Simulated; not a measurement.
# Compressing Cu$_{3}$Sn: a fit and a missing row

Cu$_{3}$Sn, Pmmn, a = 4.237 Å, b = 5.444 Å, c = 4.798 Å. The structure is a COD entry; whether it is the stable form wasn't checked. The program: PBEsol, PAW, 420 eV, Γ-centred 8×8×8 mesh on 8 atoms, Gaussian smearing 0.10 eV; no spin polarisation. Shape and atoms are relaxed at each volume; pressure is positive in compression.

```
V (Å³/atom) P (GPa)
     12.175        ?
     12.590    15.28
     13.005     9.15
     13.420     4.12
     13.835     0.00
     14.250    -3.43
     14.665    -6.26
     15.219    -9.19
```

**Question.** Take V0 = 13.835 Å³/atom, fit the third-order Birch–Murnaghan form to the other rows, and predict the missing pressure.

**Answer.** With the Eulerian strain f = ½[(V0/V)^(2/3) − 1] and y = P/[3f(1 + 2f)^(5/2)], the form is the line y = B0 + 1.5 B0 (B0′ − 4) f. Rows (f, y): 0.03244, 134.2; 0.02105, 130.7; 0.01026, 127.2; -0.00976, 123.1; -0.01905, 120.7; -0.03079, 116.6. Means f = 0.0006917, y = 125.42; Σ(Δf)² = 0.003004, ΣΔfΔy = 0.7984; the slope is their ratio. y = 125.2 + 265.8 f GPa, so B0 = 125.2 GPa and B0′ = 4 + 2 × (265.8)/(3 × 125.2) = 5.42. At V = 12.175, f = 0.04447, y = 137.02 and P = 22.62 GPa. The run gave 22.68 GPa, so the fit is 0.06 GPa too low, a small miss on the scale of the series.

Wall-clock times with 8 atoms in the input, where recorded: PBEsol cell relaxation, 49 s on 4 threads; PBEsol fixed-volume relaxation (7 runs), 71 s to 4.2 min each on 2 threads. They ran on various AMD EPYC and Arm Neoverse processors. The times give a sense of scale, and aren't a controlled comparison. The hosts were shared, and the program was a development build.
